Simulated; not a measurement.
# Mo in place of Cr: CrF3 and MoF3

Computed with an electronic-structure code, DFT PBE, scalar-relativistic, plane waves, PAW. All cells share a 420 eV cutoff and Γ-centred k meshes spaced at most about 0.3 Å⁻¹ (2π included). Spin is collinear.

Energies over the elements count from the elements' standard structures at the same level (F₂ as a molecule), with no fitted energy shifts.

CrF3 in the AlF3 type (R-3c (No. 167); Materials Project, matches COD) has a = 5.103 Å, c = 13.309 Å, 12.51 Å³/atom, shortest distance 1.92 Å (Cr–F), formation energy -2.647 eV/atom, a gap of 1.74 eV on its mesh, opposed moments near 2.3 μB:

```xyz
8
Lattice="2.5517 1.4733 4.4363 -2.5517 1.4733 4.4363 0.0000 -2.9465 4.4363" Properties=species:S:1:pos:R:3 pbc="T T T"
Cr    0.0000    0.0000    6.6544
Cr    0.0000    0.0000    0.0000
F    -0.5484    1.4733    7.7634
F    -1.5501    0.2617    5.5453
F     1.5501   -0.2617    7.7634
F     0.5484   -1.4733    5.5453
F     1.0017    1.2116    5.5453
F    -1.0017   -1.2116    7.7634
```

Q: Predict cell, gap and energy of MoF3 in the same type.

A: MoF3 (Materials Project) has a = 5.542 Å, c = 14.334 Å, 15.89 Å³/atom, shortest distance 2.06 Å (Mo–F), formation energy -2.227 eV/atom, a gap of 1.69 eV on its mesh, opposed moments near 1.6 μB. The volume per atom changes by +27.0 % and the formation energy by +0.420 eV/atom (from unrounded values). The gap narrows by 0.05 eV. The covalent radius goes from 1.39 Å (Cr) to 1.54 Å (Mo), a change of +0.15 Å, and the nearest contact of that site goes from 1.92 Å (Cr–F) to 2.06 Å (Mo–F); the electronegativity goes from 1.66 to 2.16.

```xyz
8
Lattice="2.7712 1.6000 4.7779 -2.7712 1.6000 4.7779 0.0000 -3.1999 4.7779" Properties=species:S:1:pos:R:3 pbc="T T T"
Mo    0.0000    0.0000    7.1669
Mo    0.0000    0.0000    0.0000
F    -1.1391   -1.2270    8.3613
F     1.6322   -0.3730    8.3613
F     0.4930   -1.6000    5.9724
F    -1.6322    0.3730    5.9724
F     1.1391    1.2270    5.9724
F    -0.4930    1.6000    8.3613
```

Kohn–Sham gaps at this level usually fall short of measured ones. No Hubbard U is applied to the 3d shell of Cr. Another magnetic order may lie lower. A negative formation energy doesn't yet make a cell stable against other compositions.
